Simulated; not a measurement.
# CsO2: the effect of exx share

Crystal: CsO2.

```
Cs O
1.0
    -2.23850    2.23850    3.67500
     2.23850   -2.23850    3.67500
     2.23850    2.23850   -3.67500
Cs O
1 2
Direct
  0.00000 0.00000 0.00000
  0.58110 0.58110 0.00000
  0.41890 0.41890 0.00000
```

Alike in all runs:

| Item | Value |
| --- | --- |
| Program | unnamed code |
| Task | single point |
| Functional | r2SCAN0 form with a typed share of exact exchange |
| Potentials or basis | built-in PAW |
| Cutoff | 500 eV (not typed: the program's choice for these potentials) |
| k mesh | 5 × 5 × 5 |
| Occupations | fermi-dirac, width 0.05 eV |
| Spin | no spin polarisation |
| Share of exact exchange | 0.5 |

Problem. One run gave: pressure 6.1 GPa; largest force 8.92 eV/Å. Which exx share did it use?
A. 0.35
B. 0.15
C. 0.1
D. 0.25
E. 0

Solution. E.

| exx share | functional | pressure (GPa) | largest force (eV/Å) |
| --- | --- | --- | --- |
| 0 | r2SCAN0 form with a typed share of exact exchange | 6.1 | 8.92 |
| 0.1 | r2SCAN0 form with a typed share of exact exchange | 5.5 | 8.45 |
| 0.15 | r2SCAN0 form with a typed share of exact exchange | 5.2 | 8.23 |
| 0.25 | r2SCAN0 | 4.7 | 7.79 |
| 0.35 | r2SCAN0 form with a typed share of exact exchange | 4.2 | 7.35 |
| 0.5 | r2SCAN0 form with a typed share of exact exchange | 3.5 | 6.70 |

Caveats: all runs use coarse meshes; an odd number of electrons without spin polarisation forces a metal; a magnetic or distorted state may lie lower; the PAW data sets come from PBE, with cores solved anew for the run's functional, which leaves a small shift of forces and pressure; the thresholds are loose for stress (some runs).

Cost: 6 timed runs behind this (inputs of 3 atoms) needed 3.6 to 91 s of wall time each (median 75 s), on 2 threads of Arm Neoverse V1. For example: r2SCAN0 single point, 74 s. Launch command: `dft run input.yaml --threads 2 --pin off --max-ram 5632MiB --backend cpu --events-out ev --progress --plain --runs-dir out`. The hosts were shared with other jobs. The program was a development build.
